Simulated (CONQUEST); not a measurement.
# BaH2 (P1) in CONQUEST: convergence with scf tolerance

Aim: find how far scf tolerance must go before the results for BaH2 settle, at LDA. This setting moves, with any that are tied to it; all else stays.

All numbers are computed with CONQUEST 1.3; they aren't measurements. Logs are shortened: lines on timing, memory, paths and dates and some standing lists are left out, and cuts for length are marked.

### 1 The cell of the first run

The typed cell holds 12 atoms: a = 4.462 Å, b = 6.055 Å, c = 7.728 Å, α = 90.00°, β = 90.00°, γ = 90.00°.

The cell comes from a database or a generator and needn't be the stable form of this composition.

The cell isn't the ideal one: atoms moved at random.

### 2 With scf tolerance 0.01

Conquest_input

```
IO.Title BaH2
IO.Coordinates coords.dat
IO.FractionalAtomicCoords T
IO.Iprint 2
IO.Iprint_init 1
General.NumberOfSpecies 2
General.PseudopotentialType hamann
AtomMove.TypeOfRun static
AtomMove.FullStress T
Grid.GridCutoff 120
DM.SolutionMethod diagon
Diag.MPMesh T
Diag.GammaCentred T
Diag.MPMeshX 5
Diag.MPMeshY 3
Diag.MPMeshZ 3
Diag.kT 0.00183747
minE.SCTolerance 0.01
SC.MaxIters 100
IO.AtomChargeOutput T
%block ChemicalSpeciesLabel
1 137.330 Ba
2 1.010 H
%endblock
```

coords.dat

```
    8.4320053095     0.0000000000     0.0000000000
    0.0000000000    11.4428445996     0.0000000000
    0.0000000000     0.0000000000    14.6046616063
12
  0.0044015000   0.2479300000   0.6670185000 1 T T T
  0.5044015000   0.2479300000   0.1670185000 1 T T T
  0.4964695000   0.7483640000   0.8341585000 1 T T T
  0.9964695000   0.7483640000   0.3341585000 1 T T T
  0.4984005000   0.9992380000   0.4998975000 2 T T T
  0.9984005000   0.9992380000   0.9998975000 2 T T T
  0.4929480000   0.5019300000   0.5012490000 2 T T T
  0.9929480000   0.5019300000   0.0012490000 2 T T T
  0.0049505000   0.2487840000   0.3339765000 2 T T T
  0.5049505000   0.2487840000   0.8339765000 2 T T T
  0.4973180000   0.7510330000   0.1638090000 2 T T T
  0.9973180000   0.7510330000   0.6638090000 2 T T T
```

Potentials or basis: PseudoDojo NC LDA, DZP, grid cutoff 120 Ha.

Run with:

```console
> OMP_NUM_THREADS=1 Conquest
```

Standard output:

```text
Simulation cell dimensions:     8.4320 a0 x    11.4428 a0 x    14.6047 a0

      Atomic coordinates (a0)
         Atom         X         Y         Z  Species
            1    0.0371    2.8370    9.7416        1
            2    4.2531    2.8370    2.4392        1
            3    4.1862    8.5634   12.1826        1
            4    8.4022    8.5634    4.8803        1
            5    4.2025   11.4341    7.3008        2
            6    8.4185   11.4341   14.6032        2
            7    4.1565    5.7435    7.3206        2
            8    8.3725    5.7435    0.0182        2
            9    0.0417    2.8468    4.8776        2
           10    4.2577    2.8468   12.1799        2
           11    4.1934    8.5940    2.3924        2
           12    8.4094    8.5940    9.6947        2

         Monkhorst-Pack mesh:   5 x   3 x   3 gamma-centred
        This calculation includes non-local pseudopotentials,
         with a maximum core radius of     10.78210748

    Job title: BaH2
    Job to be run: static calculation

[... 5 lines left out ...]
      Using Fermi-Dirac smearing

    Integration grid size:     48 x   60 x   80

    Integration grid spacing:  0.176 a0 x 0.191 a0 x 0.183 a0

    Number of species:  2
    --------------------------------------------------------
    |   #  mass (au)  Charge (e)  SF Rad (a0)  NSF  Label  |
    --------------------------------------------------------
    |   1    137.330      10.000       11.061   14  Ba     |
    |   2      1.010       1.000        7.056    5  H      |
    --------------------------------------------------------
          SCF tolerance:                 0.01000000
          SCF iterations:               100

    LibXC version:  6. 2. 2
    Using the LDA functional Slater exchange
    Using the LDA functional Perdew & Wang

           radial cut-off to be used is taken to be max PAO cut-off radius for this species:   10.782107

           greatest ang. mom. for making density from PAOs:  2

           radial cut-off to be used is taken to be max PAO cut-off radius for this species:    6.727264

           greatest ang. mom. for making density from PAOs:  1
    Minimum blocs/proc is     3600. Maximum blocs/proc is     3600
    set_atom_dens: In set_atomic_density, electrons :      48.000000000000
 matrix_size & matrix_size_padH =           96          96

    Screened ion int: energy:     -79.470054621419 Ha

    new_SC_potl: Starting.  Tolerance:  0.10000E-01

    PulayMixSC: Starting Pulay mixing, A_up =  0.500 A_dn =  0.500
    PulayMixSC: Spin non-polarised calculation.
          Harris-Foulkes Energy            :      -117.564879609155639 Ha
          (TS=0 as O(N) or entropic contribution is negligible)
          DFT Total Energy                 :      -117.377971956222680 Ha
          Total number of electrons        :        47.999999999998977
    PulayMixSC: Pulay iteration     1 residual:              0.44775E-02
    PulayMixSC: reached SCF residual of  0.44775E-02 after      1 iterations
      | Number of electrons      =        48.000000
      |* band energy as 2Tr[K.H] =       -33.068452412725293 Ha
      |  screened ion-ion energy =       -79.470054621418598 Ha
      |  Ha correction           =        -0.291440234704976 Ha
      |  XC correction           =        -5.026372575011744 Ha
      |* Harris-Foulkes energy   =      -117.564879609155639 Ha
      |* DFT total energy        =      -117.377971956222680 Ha
      |  estimated accuracy      =        -0.186907652932959 Ha

    force: Forces on atoms (Ha/a0)
    force:  Atom   X              Y              Z
    force:     1  -0.0024762160   0.0013805425   0.0004578213
    force:     2  -0.0024762160   0.0013805425   0.0004578213
    force:     3   0.0014617280  -0.0003501936  -0.0021538500
    force:     4   0.0014617280  -0.0003501936  -0.0021538500
    force:     5   0.0004371854  -0.0001263834   0.0002018893
    force:     6   0.0004371854  -0.0001263834   0.0002018893
    force:     7   0.0015632283  -0.0005208678  -0.0003273258
    force:     8   0.0015632283  -0.0005208678  -0.0003273258
    force:     9   0.0000581323   0.0000552979  -0.0001612749
    force:    10   0.0000581323   0.0000552979  -0.0001612749
    force:    11  -0.0005404237  -0.0003950239   0.0018524213
    force:    12  -0.0005404237  -0.0003950239   0.0018524213

    force: Maximum force :        0.00247622(Ha/a0) on atom         1 in x direction
    force: Force Residual:        0.00192040 Ha/a0
    force: Total stress:         13.10795701     0.00400843     0.01735946 GPa
                             0.00400843    23.69612268    -0.00322521
                             0.01735946    -0.00322521    12.38362178
    force: Average pressure:    -16.39590049 GPa

    force: Finished force
    get_E_and_F: Change in energy during last step of electronic optimisation: -0.11756E+03

    BIBLIOGRAPHY: Please consider citing the following references in the conquest.bib file

    CONQUEST:         Bowler2002pt, Miyazaki2004, Nakata2020
    Basis:            Bowler2019
    DM:               Bowler:2006xr
    Pseudopotentials: Hamann2013, Bowler2019
    XC references from LibXC:
      P. A. M. Dirac.,  Math. Proc. Cambridge Philos. Soc. 26, 376 (1930)
```

Wall time 81 s (1 thread of AMD EPYC 7B13 (Zen 3), shared host); peak memory 2.2 GiB.

What came out:

* Free energy: -3199.1033 eV
* Pressure: -16.4 GPa
* Largest force: 0.148 eV/Å
* Band gap on the k mesh: 3.09 eV
* Mulliken charges: Ba +1.30, +1.29; H -0.58, -0.72 e

### 3 With scf tolerance 0.001

Changes to Conquest_input since step 2:

```diff
@@ -17,3 +17,3 @@
 Diag.kT 0.00183747
-minE.SCTolerance 0.01
+minE.SCTolerance 0.001
 SC.MaxIters 100
```

coords.dat is that of step 2.

Potentials or basis: PseudoDojo NC LDA, DZP, grid cutoff 120 Ha.

Run with:

```console
> OMP_NUM_THREADS=1 Conquest
```

Run time: 83 s. Hardware: 1 thread of AMD EPYC 7B13 (Zen 3), shared host; peak memory 2.2 GiB.

Results:

```
Free energy            : -3196.2195 eV
Pressure               : -1.7 GPa
Band gap on the k mesh : 1.82 eV
Mulliken charges       : Ba +0.94, +0.95; H -0.41, -0.54, -0.53 e
```

### 4 With scf tolerance 0.0001

Changes to Conquest_input since step 3:

```diff
@@ -17,3 +17,3 @@
 Diag.kT 0.00183747
-minE.SCTolerance 0.001
+minE.SCTolerance 0.0001
 SC.MaxIters 100
```

coords.dat is that of step 3.

Run with:

```console
> OMP_NUM_THREADS=1 Conquest
```

Wall time 1.7 min (1 thread of AMD EPYC 7B13 (Zen 3), shared host); peak memory 2.2 GiB.

It converged, with:

```yaml
Free_energy: -3196.1648 eV
Pressure: -2.8 GPa
Largest_force: 0.111 eV/Å
Band_gap_on_the_k_mesh: 1.63 eV
Mulliken_charges: Ba +0.89; H -0.40, -0.50, -0.49 e
```

### 5 With scf tolerance 1e-05

Changes to Conquest_input since step 4:

```diff
@@ -17,3 +17,3 @@
 Diag.kT 0.00183747
-minE.SCTolerance 0.0001
+minE.SCTolerance 1e-05
 SC.MaxIters 100
```

coords.dat is that of step 4.

Run with:

```console
> OMP_NUM_THREADS=1 Conquest
```

Run time: 1.8 min. Hardware: 1 thread of AMD EPYC 7B13 (Zen 3), shared host; peak memory 2.2 GiB.

It converged, with:

```yaml
Free_energy: -3196.1649 eV
Pressure: -2.8 GPa
Largest_force: 0.090 eV/Å
Band_gap_on_the_k_mesh: 1.62 eV
Mulliken_charges: Ba +0.89; H -0.40, -0.50, -0.49 e
```

### 6 With scf tolerance 1e-06

Changes to Conquest_input since step 5:

```diff
@@ -17,3 +17,3 @@
 Diag.kT 0.00183747
-minE.SCTolerance 1e-05
+minE.SCTolerance 1e-06
 SC.MaxIters 100
```

coords.dat is that of step 5.

Potentials or basis: PseudoDojo NC LDA, DZP, grid cutoff 120 Ha.

Run with:

```console
> OMP_NUM_THREADS=1 Conquest
```

It took 2 min on 1 thread of AMD EPYC 7B13 (Zen 3), shared host; peak memory 2.2 GiB.

Results (log left out):

```
Free energy            : -3196.1648 eV
Pressure               : -2.7 GPa
Largest force          : 0.090 eV/Å
Band gap on the k mesh : 1.62 eV
Mulliken charges       : Ba +0.89; H -0.40, -0.50, -0.49 e
```

### 7 With scf tolerance 1e-07

Changes to Conquest_input since step 6:

```diff
@@ -17,3 +17,3 @@
 Diag.kT 0.00183747
-minE.SCTolerance 1e-06
+minE.SCTolerance 1e-07
 SC.MaxIters 100
```

coords.dat is that of step 6.

Run with:

```console
> OMP_NUM_THREADS=1 Conquest
```

It took 2.1 min on 1 thread of AMD EPYC 7B13 (Zen 3), shared host; peak memory 2.2 GiB.

Results (log left out):

* Free energy: -3196.1648 eV
* Pressure: -2.7 GPa
* Largest force: 0.090 eV/Å
* Band gap on the k mesh: 1.62 eV
* Mulliken charges: Ba +0.89; H -0.40, -0.50, -0.49 e

### 8 With scf tolerance 1e-08

Changes to Conquest_input since step 7:

```diff
@@ -17,3 +17,3 @@
 Diag.kT 0.00183747
-minE.SCTolerance 1e-07
+minE.SCTolerance 1e-08
 SC.MaxIters 100
```

coords.dat is that of step 7.

Run with:

```console
> OMP_NUM_THREADS=1 Conquest
```

Wall time 2.3 min (1 thread of AMD EPYC 7B13 (Zen 3), shared host); peak memory 2.2 GiB.

It converged, with:

| Quantity | Value |
| --- | --- |
| Free energy | -3196.1648 eV |
| Pressure | -2.7 GPa |
| Largest force | 0.090 eV/Å |
| Band gap on the k mesh | 1.62 eV |
| Mulliken charges | Ba +0.89; H -0.40, -0.50, -0.49 e |

### 9 With scf tolerance 1e-09

Changes to Conquest_input since step 8:

```diff
@@ -17,3 +17,3 @@
 Diag.kT 0.00183747
-minE.SCTolerance 1e-08
+minE.SCTolerance 1e-09
 SC.MaxIters 100
```

coords.dat is that of step 8.

Potentials or basis: PseudoDojo NC LDA, DZP, grid cutoff 120 Ha.

Run with:

```console
> OMP_NUM_THREADS=1 Conquest
```

Wall time 2.4 min (1 thread of AMD EPYC 7B13 (Zen 3), shared host); peak memory 2.2 GiB.

It converged, with:

- Free energy: -3196.1648 eV
- Pressure: -2.7 GPa
- Largest force: 0.090 eV/Å
- Band gap on the k mesh: 1.62 eV
- Mulliken charges: Ba +0.89; H -0.40, -0.50, -0.49 e

### 10 Summary

```csv
scf tolerance,"energy less the tightest run, at zero smearing (meV/atom)",pressure (GPa),largest force (eV/Å),gap on the mesh (eV),SCF cycles,CPU time (s),peak memory (GiB)
0.01,-244.88,-16.40,0.148,3.088,1,81,2.2
0.001,-4.56,-1.70,-,1.821,2,83,2.2
0.0001,0.00,-2.76,0.111,1.625,4,100,2.2
1e-05,0.00,-2.79,0.090,1.620,5,110,2.2
1e-06,0.00,-2.74,0.090,1.621,7,120,2.2
1e-07,0.00,-2.73,0.090,1.621,8,130,2.2
1e-08,0.00,-2.73,0.090,1.621,10,140,2.2
1e-09,0.00,-2.73,0.090,1.621,11,150,2.2
```

Against the tightest run, the energy stays within 1 meV/atom from 0.0001 on; the pressure stays within 0.1 GPa from 0.0001 on; the largest force stays within 0.005 eV/Å from 1e-05 on; the gap on the mesh stays within 0.01 eV from 0.0001 on. The tightest run that finished is the yardstick and may itself not be fully converged.

Caveats: spin-orbit coupling is left out, which moves the levels of the heavy elements; an odd mesh through Γ misses points on the zone boundary, where band edges often lie; the basis of atomic orbitals isn't converged, which shifts pressures, moduli and gaps.
